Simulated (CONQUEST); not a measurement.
Wanted: the native input for a CONQUEST 1.3 run.

| Property | Result |
| --- | --- |
| Task | single point |
| Functional | PBE |
| Potentials or basis | PseudoDojo NC PBE, DZP, multi-site functions of range 12 bohr, grid cutoff 120 Ha |
| k mesh | 8 × 5 × 5 |
| Occupations | fermi-dirac, width 0.05 eV |
| Spin | no spin polarisation |
| Solver | diagonalisation |
| SCF tolerance | 1e-06 |

TaS2:

```
Ta S
1.0
     3.35000    0.00000    0.00000
     0.00000    5.80237    0.00000
     0.00000    0.00000    5.86000
Ta S
2 4
Direct
  0.49825 0.50206 0.99788
  0.99825 0.00206 0.99788
  0.49918 0.83301 0.25146
  0.99918 0.33301 0.25146
  0.00217 0.66233 0.75418
  0.50217 0.16233 0.75418
```

The cell isn't the ideal one: atoms moved at random, drawn with an rms of 0.05 Å.

The input as run:

Conquest_input

```
IO.Title TaS2
IO.Coordinates coords.dat
IO.FractionalAtomicCoords T
IO.Iprint 2
IO.Iprint_init 1
General.NumberOfSpecies 2
General.PseudopotentialType hamann
AtomMove.TypeOfRun static
AtomMove.FullStress T
Grid.GridCutoff 120
DM.SolutionMethod diagon
Diag.MPMesh T
Diag.GammaCentred T
Diag.MPMeshX 8
Diag.MPMeshY 5
Diag.MPMeshZ 5
Diag.kT 0.00183747
minE.SCTolerance 1e-6
Basis.MultisiteSF T
Multisite.LFD T
Multisite.Smear T
SC.MaxIters 100
IO.AtomChargeOutput T
%block ChemicalSpeciesLabel
1 180.950 Ta
2 32.070 S
%endblock
%block Ta
Atom.NumberOfSupports 10
Atom.MultisiteRange 12
Atom.LFDRange 12
%endblock
%block S
Atom.NumberOfSupports 4
Atom.MultisiteRange 12
Atom.LFDRange 12
%endblock
```

coords.dat

```
    6.3305825175     0.0000000000     0.0000000000
    0.0000000000    10.9648905611     0.0000000000
    0.0000000000     0.0000000000    11.0737950903
6
  0.4982490000   0.5020610000   0.9978810000 1 T T T
  0.9982490000   0.0020610000   0.9978810000 1 T T T
  0.4991770000   0.8330120000   0.2514640000 2 T T T
  0.9991770000   0.3330120000   0.2514640000 2 T T T
  0.0021670000   0.6623290000   0.7541850000 2 T T T
  0.5021670000   0.1623290000   0.7541850000 2 T T T
```

Potentials or basis: PseudoDojo NC PBE, DZP, multi-site functions of range 12 bohr, grid cutoff 120 Ha.

Run with:

```sh
$ Conquest
```

Results of the run:

The pressure is 11.0 GPa, the largest force is 2.024 eV/Å and the band gap on the k mesh is none (metal or under the smearing width). The mulliken charges are Ta +0.42; S -0.22, -0.20 e.

Caveat: Mulliken charges move with the basis; multi-site functions contract the basis, which raises the energy a little and makes forces and stress less exact; the basis of atomic orbitals isn't converged, which shifts pressures, moduli and gaps.

Wall time 3.6 min on 1 thread of Intel(R) Xeon(R) Platinum 8488C (Sapphire Rapids) (shared host), peak memory 0.94 GiB.
